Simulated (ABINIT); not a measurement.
The system is TiRh.

```
Rh Ti
1.0
     2.98800    0.00000    0.00000
     0.00000    2.98800    0.00000
     0.00000    0.00000    3.35000
Rh Ti
1 1
Direct
  0.00000 0.00000 0.00000
  0.50000 0.50000 0.50000
```

- Program: ABINIT 10.8.3 (patched build)
- Task: relaxation of cell and atoms
- Functional: PBE
- Potentials or basis: JTH PAW PBE v2.0
- Cutoff: 435 eV
- k mesh: 9 × 9 × 8
- Occupations: fermi-dirac, width 0.05 eV
- Spin: no spin polarisation

At the start: pressure 0.8 GPa; volume 14.95 Å³/atom.

Q: How do energy, volume and symmetry change on relaxing?

A: Over 5 steps the energy falls by 2.7 meV/atom and the volume is 15.01 Å³/atom (+0.4 %); space group P4/mmm (No. 123, to 0.05 Å).

The path:
| step | energy change (eV) | largest force (eV/Å) | pressure (GPa) | volume (Å³) |
| --- | --- | --- | --- | --- |
| 1 | 0.0000 | 0.0000 | 0.79 | 29.91 |
| 2 | -0.0007 | 0.0000 | 0.48 | 29.96 |
| 3 | -0.0039 | 0.0000 | -1.27 | 30.23 |
| 4 | -0.0045 | 0.0000 | -1.07 | 30.20 |
| 5 | -0.0054 | 0.0000 | 0.01 | 30.02 |

Final structure:
```
CELL_PARAMETERS angstrom
2.96318 0.00000 0.00000
0.00000 2.96318 0.00000
0.00000 0.00000 3.41945
ATOMIC_POSITIONS crystal
Rh 0.00000 0.00000 0.00000
Ti 0.50000 0.50000 0.50000
```

Caveat: the log and the count of SCF iterations are those of the last ABINIT call alone.

Timing: the PBE cell relaxation behind this (2 atoms in its input) took 4.9 min of wall time on one thread of Arm Neoverse V1. The host was shared, so the time is rough.
